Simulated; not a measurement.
# Zone-centre phonons of Ta2O5: input and output

Computed with DFT PBEsol, scalar-relativistic, plane waves, PAW.

It can be run as:
```bash
dft run input.yaml --threads 4 --pin off --backend cpu --events-out ev --progress --plain --runs-dir out  # memory cap (--max-ram) not shown
```

Input (bare energies are in eV):
```yaml
crystal:
  lattice:
    - [3.839319293, 0.0, -0.0291341006]
    - [0.0, 3.8599106161, 0.0]
    - [-1.867458097, 0.0, 6.5183934738]
  atoms:
    - { symbol: Ta, position: [0.6461571431, 0.0, 0.7921493973] }
    - { symbol: Ta, position: [0.3538428569, 0.0, 0.2078506027] }
    - { symbol: O, position: [0.6498526072, 0.5, 0.7990084904] }
    - { symbol: O, position: [0.3501473928, 0.5, 0.2009915096] }
    - { symbol: O, position: [0.1852657891, 0.0, 0.8703075404] }
    - { symbol: O, position: [0.8147342109, 0.0, 0.1296924596] }
    - { symbol: O, position: [0.5, 0.0, 0.5] }
basis:
  ecutwfc: 420
kpoints:
  mp_grid: { grid: [8, 8, 4] }
hamiltonian:
  xc: pbesol
scf:
  occupations: { method: fixed }
output:
  eigenvalues: true
phonons:
  method: dfpt
  dielectric: true
  rigid_motions: translations
  eigenvectors: true
```

The end of the output:
```
--- Phonons (Γ-DFPT): 12 representative perturbations + reference, on 132 of 256 k-points (Σ response iterations 41) ---
  k mesh reduced under 1 symmetry operation, with k and −k counted as one. Each operation leaves every solved perturbation unchanged. A smaller set is not considered because the run solves the response ...
  ASR residual: 6.981e-4 → 0.000e0 eV/Å²; symmetrization residual: 1.449e-5 eV/Å²
  ASR residual per site (eV/Å²): 4.23e-4 4.23e-4 6.98e-4 6.98e-4 1.72e-4 1.72e-4 1.48e-4
  Γ frequencies (cm⁻¹): -22.65 0.00 0.00 0.00 64.07 83.26 99.63 156.57 161.04 202.80 211.74 243.65 267.65 309.92 361.82 483.47 501.74 521.39 541.47 665.16 848.37
  ε∞ (high-frequency dielectric tensor):
        4.729921     0.000000     0.000518
        0.000000     6.738201     0.000000
        0.000518     0.000000     4.761656
  softest optical mode at Γ: -22.65 cm⁻¹; the repairs (sum rule, projections) moved no ω² at Γ by more than (4.13 cm⁻¹)²
  Born effective charges Z* (e; rows j = field, columns β = displacement):
    site 0:
         6.85961    0.00000    0.00172
         0.00000   10.04704    0.00000
         0.00244    0.00000    7.03836
    site 1:
         6.85961    0.00000    0.00172
         0.00000   10.04704    0.00000
         0.00244    0.00000    7.03836
    site 2:
        -1.28771   -0.00000    0.00023
        -0.00000   -7.90218   -0.00000
        -0.00003   -0.00000   -1.24509
    site 3:
        -1.28771   -0.00000    0.00023
        -0.00000   -7.90218   -0.00000
        -0.00003   -0.00000   -1.24509
    site 4:
        -5.20228   -0.00000    0.02089
         0.00000   -1.45163   -0.00000
         0.02164   -0.00000   -2.50736
    site 5:
        -5.20228   -0.00000    0.02089
         0.00000   -1.45163   -0.00000
         0.02164   -0.00000   -2.50736
    site 6:
        -0.73925    0.00000   -0.04568
         0.00000   -1.38646   -0.00000
        -0.04810   -0.00000   -6.57182
  Z* charge neutrality: 1.199e-2 e pre-enforcement
  solved inside a basis spanned on kpoints, on 8×8×4 k-points, its susceptibility summed on 12×12×8: ε∞ is read to err by 2.4e-2, Z* by 7.8e-2 e (field_mesh: kpoints solves on kpoints); Z* is corrected for ...
  optical modes at Γ without the LO–TO term, one row a degenerate level:
      ω (cm⁻¹) modes IR ((D/Å)²/amu)
        -22.65      1             0.0000
         64.07      1            16.4650
         83.26      1           118.5774
         99.63      1             0.0000
        156.57      1             0.0000
        161.04      1            25.6959
        202.80      1            15.0935
        211.74      1             0.0000
        243.65      1             0.0000
        267.65      1             0.0000
        309.92      1             0.6852
        361.82      1            31.3919
        483.47      1             0.0000
        501.74      1             0.0000
        521.39      1            64.0671
        541.47      1            95.4187
        665.16      1             0.0000
        848.37      1            40.4305
  optical modes at Γ + LO–TO along q̂ = [1.0000, 0.0000, 0.0000]:
      ω (cm⁻¹) modes IR ((D/Å)²/amu)
        -22.65      1             0.0000
         83.26      1           118.5774
         99.63      1             0.0000
        136.34      1             0.4348
        156.57      1             0.0000
        161.06      1            25.6794
        211.74      1             0.0000
        243.65      1             0.0000
        267.65      1             0.0000
        290.28      1             3.6574
        309.92      1             0.6852
        361.83      1            31.3923
        483.47      1             0.0000
        501.74      1             0.0000
        541.47      1            95.4187
        665.16      1             0.0000
        813.30      1            91.4366
        848.44      1            40.5436
  optical modes at Γ + LO–TO along q̂ = [0.0000, 1.0000, 0.0000]:
      ω (cm⁻¹) modes IR ((D/Å)²/amu)
        -22.65      1             0.0000
         64.07      1            16.4650
         99.63      1             0.0000
        156.57      1             0.0000
        161.04      1            25.6959
        202.80      1            15.0935
        211.74      1             0.0000
        243.65      1             0.0000
        267.65      1             0.0000
        307.95      1             0.1928
        361.82      1            31.3919
        371.68      1             8.2477
        483.47      1             0.0000
        501.74      1             0.0000
        521.39      1            64.0671
        665.16      1             0.0000
        848.37      1            40.4305
        931.76      1           206.2408
  optical modes at Γ + LO–TO along q̂ = [0.0000, 0.0000, 1.0000]:
      ω (cm⁻¹) modes IR ((D/Å)²/amu)
        -22.65      1             0.0000
         64.08      1            16.4647
         83.26      1           118.5774
         99.63      1             0.0000
        156.57      1             0.0000
        202.80      1            15.0938
        211.74      1             0.0000
        243.65      1             0.0000
        247.52      1             1.7059
        267.65      1             0.0000
        309.92      1             0.6852
        483.47      1             0.0000
        501.74      1             0.0000
        521.18      1            63.1909
        531.52      1            24.3556
        541.47      1            95.4187
        665.16      1             0.0000
        993.07      1            72.3331
```

Spin–orbit coupling is left out, which matters for heavy elements.

Negative frequencies stand for imaginary ones: the cell is unstable against these modes.

Cost: the PBEsol phonon run behind this took 2.5 min on 4 threads (processor not recorded). The program was a development build.
